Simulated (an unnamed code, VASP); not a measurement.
## B26P27 (V_B): VASP beside the unnamed code

Aim: how closely do two programs agree when they are given the same cell, functional and k mesh? The cell is taken from a series of runs on this material, whose earlier steps may have relaxed, scaled, displaced or heated it; both programs get it as it stands.

Main program and level: unnamed code; plane waves, with VASP 6.6.1 beside it; r2SCAN.

## (1) The structure

The cell holds 53 atoms: 26 B and 27 P. Its edges and angles: a = 9.912 Å, b = 9.912 Å, c = 9.912 Å, α = 60.0°, β = 60.0°, γ = 60.0°. It derives from BP (BP (F-43m)). Nearest the centre at fractional (0.667, 0.333, 0.667): P40 at 2.07 Å, P46 at 2.07 Å, P38 at 2.08 Å, P37 at 2.12 Å, B6 at 3.29 Å, B26 at 3.29 Å, B5 at 3.29 Å, B25 at 3.29 Å. The cell carries charge −2.

As a file:

```cif
data_structure
_symmetry_space_group_name_H-M 'P 1'
_symmetry_Int_Tables_number 1
_cell_length_a 9.9118
_cell_length_b 9.9118
_cell_length_c 9.9118
_cell_angle_alpha 60.000
_cell_angle_beta 60.000
_cell_angle_gamma 60.000
_cell_volume 688.56
loop_
_atom_site_label
_atom_site_type_symbol
_atom_site_fract_x
_atom_site_fract_y
_atom_site_fract_z
_atom_site_occupancy
B1 B 0.99936 0.99951 0.99994 1
B2 B 0.99909 0.99934 0.33364 1
B3 B 0.99992 0.00064 0.66580 1
B4 B 0.99950 0.33210 0.00033 1
B5 B 0.99978 0.33142 0.33515 1
B6 B 0.00010 0.33148 0.66600 1
B7 B 0.99908 0.66618 0.00074 1
B8 B 0.99919 0.66565 0.33398 1
B9 B 0.99950 0.66584 0.66657 1
B10 B 0.33281 0.99915 0.00019 1
B11 B 0.33240 0.99929 0.33375 1
B12 B 0.33269 0.99920 0.66698 1
B13 B 0.33398 0.33158 0.00088 1
B14 B 0.33280 0.33254 0.33353 1
B15 B 0.33363 0.33145 0.66574 1
B16 B 0.33274 0.66583 0.00023 1
B17 B 0.33276 0.66577 0.33358 1
B18 B 0.33408 0.66651 0.66587 1
B19 B 0.66514 0.00056 0.00065 1
B20 B 0.66587 0.99933 0.33375 1
B21 B 0.66478 0.00034 0.66558 1
B22 B 0.66480 0.33158 0.00124 1
B23 B 0.66475 0.33112 0.33480 1
B24 B 0.66530 0.66616 0.00047 1
B25 B 0.66510 0.66627 0.33494 1
B26 B 0.66490 0.66677 0.66592 1
P27 P 0.24897 0.24906 0.25007 1
P28 P 0.24870 0.24934 0.58384 1
P29 P 0.24967 0.24914 0.91630 1
P30 P 0.24915 0.58207 0.25037 1
P31 P 0.24969 0.58192 0.58352 1
P32 P 0.24979 0.58204 0.91645 1
P33 P 0.24939 0.91559 0.24987 1
P34 P 0.24910 0.91566 0.58332 1
P35 P 0.24917 0.91606 0.91639 1
P36 P 0.58286 0.24961 0.24947 1
P37 P 0.57944 0.24579 0.58009 1
P38 P 0.58034 0.24725 0.92368 1
P39 P 0.58236 0.58193 0.25078 1
P40 P 0.58028 0.58922 0.58165 1
P41 P 0.58251 0.58205 0.91646 1
P42 P 0.58284 0.91546 0.24983 1
P43 P 0.58295 0.91511 0.58384 1
P44 P 0.58240 0.91636 0.91635 1
P45 P 0.91527 0.24897 0.25087 1
P46 P 0.92270 0.24687 0.58144 1
P47 P 0.91562 0.24905 0.91641 1
P48 P 0.91546 0.58221 0.25066 1
P49 P 0.91555 0.58210 0.58345 1
P50 P 0.91600 0.58228 0.91659 1
P51 P 0.91568 0.91563 0.25014 1
P52 P 0.91527 0.91642 0.58339 1
P53 P 0.91536 0.91630 0.91666 1
```

## (2) the unnamed code: single point, r2SCAN

The unnamed code runs on its PAW soft_1 files.

With cell and atoms fixed, the geometry can't cause a difference; cores, projectors, grids and the points listed under the comparison can.

File input.yaml:

```yaml
crystal:
  checkpoint: "../qm2_M3.relax.run"
  host: checkpoint
total_charge: -2
basis:
  ecutwfc: 500
  xc_grid: 2
hamiltonian:
  xc: r2scan
  pseudopotentials: { kind: paw, paw: { folder: soft_1 } }
kpoints:
  mp_grid: { grid: [2, 2, 2], shift: [0.5, 0.5, 0.5] }
magnetization:
  spin_polarized: true
  initial_magnetization: 3
  spin_locking: { lock_magnetization: hard }
scf:
  occupations: { method: fixed }
  max_iter: 80
output:
  forces: true
  eigenvalues: true
  charged_corrections:
    epsilon: 9.31
    static_epsilon: 9.42
    defect_position: [0.666667, 0.333333, 0.666667]
  eigenstates: { localisation: true }
  populations: true
  efg: {}
checkpoint:
  read: "../qm2_M3.relax.run"
  write: "../qm2_M3.point.run"
  compress: false
  write_wavefunctions: false
  write_every: 100000
```

Launch:

```bash
$ dft run input.yaml --threads 8 --pin off --max-ram 15073MiB --backend cpu --events-out ev --progress --plain --runs-dir out
```

Numbers of over 12 decimals in the logs are rounded to 6 here.

What it wrote:

```text
Warning: This run holds its total moment fixed (magnetization.spin_locking.lock_magnetization: hard) and mixes its density by anderson or broyden (scf.mixing.algorithm, typed or taken by auto). Slabs with a fixed moment have converged under broyden above another state at the same moment, at the default mixing steps and at smaller ones, and under scf.lower_state_search: standard, light or off a state that such a mixer [...]
crystal.checkpoint: the structure is that of <dir>, a `relax` run, at its step 7: its result, under r2scan at a charge of -2 e; 53 atoms read, 0 with a starting moment; crystal.structure_sha256 for this input is
Engine: dft, x86_64-unknown-linux-gnu
Pseudopotentials: kind: paw
Pseudopotential: B, paw, valence charge 3, recommended cutoff 500 eV (meta_gga), soft_1/B.paw
Pseudopotential: P, paw, valence charge 5, recommended cutoff 500 eV (meta_gga), soft_1/P.paw
Functional definition: r2SCAN
  parameter k0 = 0.174
  parameter k1 = 0.065
  parameter a1 = 4.9479
  exchange = r2scan_x(k0 = k0, k1 = k1, a1 = a1)
  correlation = r2scan_c
Crystal: 53 atoms, lattice volume = 688.559 Å³
Basis set: ecut = 500 eV, 17477 PW (Γ), exchange–correlation on 150×150×150 points (8 copies of the dense FFT grid, shifted against one another)
Bands: 162, of which v1, the nominal top of the filled ones, is band 108 counted from 1 (107 counted from 0)
Symmetry: 1 space group operations
Space group: P1 (ITA 1), of the structure as read, at distance tolerance 8.8e-5 Å
Magnetic group: BNS 1.1 (UNI 1), of the structure as read, at distance tolerance 8.8e-5 Å
k-points: 4 of 8 (time reversal used)
Non-local potential: B, projectors of the file, l = 0: 2, l = 1: 2, l = 2: 1
Non-local potential: P, projectors of the file, l = 0: 2, l = 1: 2, l = 2: 1
PAW form: soft (Blöchl's): semilocal exchange-correlation on the pseudo side does not see the compensation charge
PAW frozen core: B, regenerated for the run's functional (the file was generated under x = pbe(κ = 0.804, μ = 0.219515), c = pbe(β = 0.066725))
PAW frozen core: P, regenerated for the run's functional (the file was generated under x = pbe(κ = 0.804, μ = 0.219515), c = pbe(β = 0.066725))
PAW one-centre angular grid: B, 302 points (default); XC on 223 of its mesh's 2233 points in the sphere
PAW one-centre angular grid: P, 302 points (default); XC on 160 Gauss nodes
Initial density: read from a saved state, or passed on in memory by an earlier SCF of this step, an earlier step, the calling program or the single point that the run made first
Stability of the state it starts from, as read at its close in the collinear treatment: not read, because the mixer in use, unlike msr1, does not test its closes by its own steps (another_mixer); its run was given moments
Starting moments: Σ|m| = 3 μB on 53 of 53 sites; this step starts from the density that it was given
Initial wavefunctions: those read from a saved state, or passed on in memory by an earlier step or the calling program
Functional: x = r2scan, c = r2scan; τ floored in thin density (d = 2e-4 eV/Å³)
SCF iter   1: F=—  HF=-24569.402743 eV  |F-HF|=—  |Δ(HF+E_count)|=         —  Δρ=4.06e-7 (↑3.85e-7 ↓4.06e-7)  dr2=4.36e-9  dr2_τ=1.40e-11  dr2_m=7.17e-11  M=3.000 μB ∫|m|=3.022 μB  β_m=1.20  ethr=6.45e-12  ⟨swp⟩=4.2  Hψ=3076  notcnv=0
preconditioner: auto → Resta (q_TF=auto, 2.247 Å⁻¹)  ε∞=4.7  [insulator: Δε(μ)=0.028 eV  Ē_g=10.832 eV  n_scr=136 (ndim 8)  ℏωp=20.7 eV  f_vac=0.000  ε∞_Penn≈4.7]
spin=Collinear: Resta preconditioning applied to the charge; magnetization (m = ρ↑ − ρ↓) channel mixes plain (no charge-response kernel on spin).
SCF iter   2: F=-24569.402743 eV  HF=-24569.402743 eV  |F-HF|=1.05e-9  |Δ(HF+E_count)|=   1.16e-9  Δρ=3.17e-7 (↑3.17e-7 ↓2.98e-7)  dr2=2.86e-9  dr2_τ=8.63e-12  dr2_m=2.45e-11  M=3.000 μB ∫|m|=3.022 μB  ethr=2.03e-12  ⟨swp⟩=2.0  Hψ=2188  notcnv=0
SCF 1 converged in 2 iterations: F = -24569.402743 eV  dr2 = 2.86e-9
  greatest PAW one-centre occupation: 0.786 electrons in one spin orbital (limit 2), on the P atom at site 27 (counted from 0), in its partial waves of l = 0
this state was not tested for a lower state beside it, because the mixer in use, unlike msr1, does not test its closes by its own steps (another_mixer; see scf.mixing.algorithm and scf.lower_state_search)
SCF converged after 2 iterations
Magnetization: 3.0000 μB (109.0000 up, 106.0000 down)
Absolute magnetization: 3.0240 μB (∫|ρ↑−ρ↓|, with the PAW one-centre terms)
[...]
atom  53  P  V_zz =    +0.336523   η = 0.0990   by run symmetry: allowed
            electrostatic potential = -1493.476774 V   contact ρ = 16085.189892 e/Å³   contact ρ_s (e/Å³): all electrons +0.113660, valence +0.112655
--- Charged-cell corrections in eV (Makov–Payne, q = -2.000 e, ε = 9.310 of the electrons, 9.420 with the ions) ---
  F (periodic)     = -24569.402743  (uncorrected; the corrections below are reported, never added to it)
  E_corr1          = +1.011792  (monopole, q²α_M/2εL)
  F Makov-Payne    = n/a  (the rows are of the electrons' constant alone; dft place-levels tells what screens the charge)
  no potential alignment in this run, which stands beside a crystal: run the host's input off dft write-host-input, and read the two finished runs by dft place-levels (neither reads a slab, a wire or a sheet, whose cell leaves a vacuum)
--- Band table (eV; the first three rows and the last of 8) ---
  k-point 0 ↑: bands = [... 104 lower, 7.2434, 7.8413, 8.3811, 8.3841, 9.7438, 9.7717, 9.7970, 10.0038, ... 50 higher]
  k-point 1 ↑: bands = [... 104 lower, 7.0351, 7.2531, 8.0792, 8.1966, 9.7109, 10.4622, 10.5623, 10.6065, ... 50 higher]
  k-point 2 ↑: bands = [... 104 lower, 7.0348, 7.2524, 8.0791, 8.1980, 9.7084, 10.4614, 10.5601, 10.6081, ... 50 higher]
  k-point 3 ↓: bands = [... 104 lower, 7.1106, 7.8492, 8.7385, 8.8730, 9.8066, 10.5224, 10.6328, 10.6621, ... 50 higher]
--- Löwdin populations: 53 sites ---
  site symbol       q [e]    m [muB]
     0      B      3.5921     0.0185
     1      P      4.3874     0.0595
     2      B      3.5935     0.0211
     3      P      4.3858     0.0672
     4      B      3.5910     0.0295
     5      P      4.4001     0.0185
     6      B      3.5936     0.0191
     7      P      4.3997     0.0236
     8      B      3.5906     0.0289
     9      P      4.3997     0.0185
    10      B      3.5950     0.0273
    11      P      4.4015     0.0159
    12      B      3.5920     0.0168
    13      P      4.4003     0.0217
    14      B      3.5914     0.0171
    15      P      4.3866     0.0596
    16      B      3.5934     0.0186
    17      P      4.3990     0.0235
    18      B      3.5915     0.0174
    19      P      4.3822     0.0643
    20      B      3.5923     0.0102
    21      P      4.6448     0.3874
    22      B      3.5937     0.0132
    23      P      4.6545     0.3807
[...]
45      P      4.3981     0.0198
    46      P      4.4053     0.0165
    47      B      3.5946     0.0213
    48      P      4.4016     0.0239
    49      B      3.5899     0.0273
    50      P      4.4005     0.0181
    51      B      3.5944     0.0260
    52      P      4.3990     0.0158
  spilling = 0.008721 (of n_electrons = 215.000000)
```

It took 22 s on 8 threads of Intel Xeon Platinum 8375C at 2.90GHz (Ice Lake), shared host; peak memory 5.1 GiB.

## (3) VASP: single point, r2SCAN

The same cell, functional and mesh now go to VASP, with its own data sets.

Lines of VASP's logs that name or quote its potential files are left out.

File INCAR:

```
SYSTEM = B26P27
PREC = Accurate
ENCUT = 460
EDIFF = 1E-06
NELM = 200
ISMEAR = 0
SIGMA = 0.01
LREAL = Auto
ALGO = Normal
METAGGA = R2SCAN
LASPH = .TRUE.
NELECT = 215
NBANDS = 144
ISPIN = 2
MAGMOM = 0.01 0.01 0.02 0.01 0.02 0.02 0.01 0.01 0.01 0.01 0 0 0.02 0 0.02 0.01 0.01 0.02 0.02 0 0.02 0.02 0.02 0.01 0.02 0.02 0.03 0.03 0.01 0.01 0.01 0.01 0.01 0.03 0.01 0.03 0.14 0.14 0.01 0.14 0.01 0.03 0.03 0.01 0.01 0.14 0.01 0.01 0.01 0.01 0.01 0.01 0.01
LORBIT = 11
LWAVE = .FALSE.
LCHARG = .FALSE.
ISIF = 2
ISYM = 0
NUPDOWN = 3
GGA_COMPAT = .FALSE.
LMIXTAU = .TRUE.
KPAR = 4
```

File POSCAR:

```
B26P27
1.0
    0.0000000000      7.0086929125      7.0086929125
    7.0086929125      0.0000000000      7.0086929125
    7.0086929125      7.0086929125      0.0000000000
B P
26 27
Direct
    0.9993570823      0.9995137307      0.9999423546
    0.9990929818      0.9993430559      0.3336369941
    0.9999161728      0.0006447214      0.6657966501
    0.9994973293      0.3321029012      0.0003277237
    0.9997788594      0.3314153581      0.3351453647
    0.0001049729      0.3314771867      0.6660013067
    0.9990842948      0.6661831725      0.0007436432
    0.9991880079      0.6656465084      0.3339842683
    0.9994967740      0.6658393211      0.6665666083
    0.3328080372      0.9991501022      0.0001860406
    0.3323985187      0.9992851412      0.3337544916
    0.3326904666      0.9991991881      0.6669795676
    0.3339755910      0.3315833130      0.0008777227
    0.3328000960      0.3325364124      0.3335343824
    0.3336284343      0.3314450526      0.6657412094
    0.3327354283      0.6658345163      0.0002315554
    0.3327641994      0.6657652811      0.3335838276
    0.3340815209      0.6665094647      0.6658661293
    0.6651363842      0.0005575859      0.0006497865
    0.6658654391      0.9993308944      0.3337535856
    0.6647838548      0.0003435151      0.6655809498
    0.6648015444      0.3315798463      0.0012405978
    0.6647548733      0.3311170631      0.3348030102
    0.6653042833      0.6661616116      0.0004699172
    0.6651024454      0.6662726352      0.3349383158
    0.6648978411      0.6667735353      0.6659234896
    0.2489669668      0.2490644543      0.2500690175
    0.2486975979      0.2493356717      0.5838434952
    0.2496735537      0.2491433395      0.9163038176
    0.2491470444      0.5820710189      0.2503671073
    0.2496913669      0.5819214162      0.5835197151
    0.2497862276      0.5820411862      0.9164523233
    0.2493925722      0.9155900725      0.2498696326
    0.2490963324      0.9156642801      0.5833236563
    0.2491653318      0.9160614784      0.9163943982
    0.5828620464      0.2496076812      0.2494663342
    0.5794360380      0.2457870797      0.5800917905
    0.5803433304      0.2472531393      0.9236813634
    0.5823588057      0.5819308694      0.2507825181
    0.5802837873      0.5892207919      0.5816496986
    0.5825069660      0.5820494058      0.9164580459
    0.5828376564      0.9154559452      0.2498320992
    0.5829534216      0.9151076386      0.5838379581
    0.5823961332      0.9163630016      0.9163531678
    0.9152680771      0.2489669741      0.2508733014
    0.9227031522      0.2468715391      0.5814422053
    0.9156202649      0.2490541413      0.9164052511
    0.9154599179      0.5822062621      0.2506648599
    0.9155521076      0.5820992215      0.5834522415
    0.9159962936      0.5822774464      0.9165925215
    0.9156848718      0.9156284044      0.2501385614
    0.9152749228      0.9164246438      0.5833925555
    0.9153630149      0.9163033870      0.9166586354
```

File KPOINTS:

```
Points of the shifted mesh
8
Reciprocal
 0.2500000000  0.2500000000  0.2500000000 1
 0.2500000000  0.2500000000  0.7500000000 1
 0.2500000000  0.7500000000  0.2500000000 1
 0.2500000000  0.7500000000  0.7500000000 1
 0.7500000000  0.2500000000  0.2500000000 1
 0.7500000000  0.2500000000  0.7500000000 1
 0.7500000000  0.7500000000  0.2500000000 1
 0.7500000000  0.7500000000  0.7500000000 1
```

The projector-augmented-wave data sets are B and P (PBE family, release 64).

Launch:

```bash
$ mpirun -np 8 vasp_std
```

What it wrote:

```text
[banner, memory and clock lines left out]
running    8 mpi-ranks, on    1 nodes
[...]
|                                                                             |
|           W    W    AA    RRRRR   N    N  II  N    N   GGGG   !!!           |
|           W    W   A  A   R    R  NN   N  II  NN   N  G    G  !!!           |
|           W    W  A    A  R    R  N N  N  II  N N  N  G       !!!           |
|           W WW W  AAAAAA  RRRRR   N  N N  II  N  N N  G  GGG   !            |
|           WW  WW  A    A  R   R   N   NN  II  N   NN  G    G                |
|           W    W  A    A  R    R  N    N  II  N    N   GGGG   !!!           |
|                                                                             |
|     For optimal performance we recommend to set                             |
|       NCORE = 2 up to number-of-cores-per-socket                            |
|     NCORE specifies how many cores store one orbital (NPAR=cpu/NCORE).      |
|     This setting can greatly improve the performance of VASP for DFT.       |
[...]
DAV:   5    -0.486473944651E+03   -0.47094E-01   -0.46937E-01  5720   0.138E+00BRMIX: very serious problems
 the old and the new charge density differ
 old charge density:   213.00000 new  215.00000
BRMIX: very serious problems
 the old and the new charge density differ
 old charge density:   213.00000 new  215.00000
BRMIX: very serious problems
 the old and the new charge density differ
 old charge density:   213.00000 new  215.00000
BRMIX: very serious problems
 the old and the new charge density differ
 old charge density:   213.00000 new  215.00000
    0.361E+01
DAV:   6    -0.459801614094E+03    0.26672E+02   -0.24223E+01  5264   0.103E+01    0.222E+01
DAV:   7    -0.432064248539E+03    0.27737E+02   -0.63093E+00  5544   0.605E+00    0.541E+00
DAV:   8    -0.437901197953E+03   -0.58369E+01   -0.83719E+00  5064   0.712E+00    0.261E+00
DAV:   9    -0.438453490337E+03   -0.55229E+00   -0.57119E-01  5496   0.219E+00    0.134E+00
[...]
DAV:  17    -0.438530095547E+03   -0.25352E-04   -0.70322E-06  5144   0.100E-02    0.454E-03
DAV:  18    -0.438530097873E+03   -0.23253E-05   -0.13477E-06  3192   0.340E-03    0.185E-03
DAV:  19    -0.438530098283E+03   -0.41041E-06   -0.38009E-07  2976   0.185E-03
   1 F= -.43853010E+03 E0= -.43853001E+03  d E =-.183908E-03  mag=     3.0000
```

Parts of OUTCAR (step 3):

```text
  FREE ENERGIE OF THE ION-ELECTRON SYSTEM (eV)
  ---------------------------------------------------
  free  energy   TOTEN  =      -438.5300982829 eV

  energy  without entropy=     -438.5299143751  energy(sigma->0) =     -438.53000633

 magnetization (x)
# of ion       s       p       d       tot
------------------------------------------
    1        0.004   0.002   0.000   0.006
    2        0.006   0.001   0.000   0.007
    3        0.005   0.015   0.000   0.020
    4        0.004   0.002   0.000   0.006
    5        0.005   0.015   0.000   0.020
    6        0.005   0.011   0.000   0.017
    7        0.003   0.002   0.000   0.006
    8        0.004   0.001   0.000   0.005
    9        0.004   0.002   0.000   0.006
   10        0.004   0.002   0.000   0.006
   11        0.002   0.000   0.000   0.002
   12        0.003   0.000   0.000   0.003
   13        0.004   0.015   0.000   0.019
[...]
--------------------------------------------------
tot          0.275   1.132   0.000   1.407

[... 1 further part left out ...]
```

The run ends at a pressure of -7.49 GPa, with forces up to 0.040 eV/Å.

## (4) Side by side

Known differences besides the potentials themselves: VASP starts from the moments at which the unnamed code ended; VASP keeps PBE cores, the unnamed code makes them for the functional; fixed occupations in the unnamed code, narrow Gaussian smearing in VASP; the cutoff is 500 eV in the unnamed code and 460 eV in VASP (PREC = Accurate, projectors in real space); site moments are counted in spheres of each program's own size. Total energies have different zeros and are not compared.

Compared:

```
                             quantity  unnamed  VASP  difference
total moment, fixed by the input (μB)    3.00  3.00        0.00
                   moment on P46 (μB)    0.14  0.20       -0.06
                   moment on P40 (μB)    0.14  0.20       -0.06
                   moment on P38 (μB)    0.14  0.20       -0.06
                   moment on P37 (μB)    0.14  0.19       -0.05
```

The largest component of a force difference here is 25 meV/Å. The cell carries a charge of -2 e against a uniform background, so its pressure also hangs on how the neutralising background is counted, and in a defect's cell a gap may be the spacing between its levels.

## (5) Summary of results

```
difference in moment on P46 (single point, r2SCAN) : -0.056 μB
r.m.s. force difference (single point, r2SCAN)     : 6.1 meV/Å
```

**Reading.** The r.m.s. force difference is 6.1 meV/Å (single point, r2SCAN), within the 12 meV/Å picked in this series as the mark of a large difference. How closely two codes agree says nothing of how well the functional describes the real material.

[Lines on the potential files, build, host, timing and source positions are cut from VASP's logs without a mark.]

[Logs are printed without paths, hosts, clocks, repeated set-up lines and the standing remarks that a program may print on its own settings, such as how far it seeks lower states.]

[Hosts, paths, dates, database ids (printed as entryN), source tags and the programs' standing remarks are cut or masked in the printed files.]

[VASP runs that did not converge can be left out without a line of their own.]
